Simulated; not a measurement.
Crystal: TiB2.

```
Ti B
1.0
     3.02920    0.00000    0.00000
    -1.51460    2.62336    0.00000
     0.00000    0.00000    3.22840
Ti B
1 2
Direct
  0.00000 0.00000 0.00000
  0.66667 0.33333 0.50000
  0.33333 0.66667 0.50000
```

Base run:

| Item | Value |
| --- | --- |
| Program | unnamed code |
| Functional | PBEsol |
| Potentials or basis | all-electron LAPW, scalar-relativistic |
| Cutoff | 282 eV |
| Density cutoff | 1126 eV |
| Basis error allowed | 0.002 eV/atom |
| k mesh | 10 × 10 × 8 |
| Occupations | fermi-dirac, width 0.05 eV |
| Spin | no spin polarisation |
| Hubbard terms | Ti d U = 4 eV |

Its results: band gap on the k mesh none (metal or under the smearing width); pressure -1.5 GPa.

Problem. After a change of settings the same cell gave: band gap on the k mesh none (metal or under the smearing width); pressure 0.6 GPa. Which change was it?
A. hubbard terms from Ti d U = 4 eV to Ti d U = 6 eV
B. potentials or basis from all-electron LAPW, scalar-relativistic to all-electron PAW datasets made for the crystal; hubbard terms from Ti d U = 4 eV to none
C. hubbard terms from Ti d U = 4 eV to Ti d U = 8 eV
D. basis error allowed from 0.002 eV/atom to 0.001 eV/atom; hubbard terms from Ti d U = 4 eV to none

Solution. A.

Caveats: U is the effective U less J, on atomic orbitals that reach past the spheres; U without spin polarisation on a metal has little footing; the U is typed as a test and isn't derived for this compound.

Not every run made on this cell is shown here.

Cost: 9 timed runs behind this (inputs of 3 atoms) took 4.3 to 10 s of wall time each (median 5.1 s), on 2 threads of various Arm Neoverse and Intel Xeon processors. For example: PBEsol band structure, 4.3 s; PBEsol single point, 10 s. Launch command: `dft run input.yaml --threads 2 --pin off --max-ram 8192MiB --backend cpu --events-out ev --progress --plain --runs-dir out`. This isn't a like-for-like benchmark. The hosts were shared with other jobs. The program was a development build.
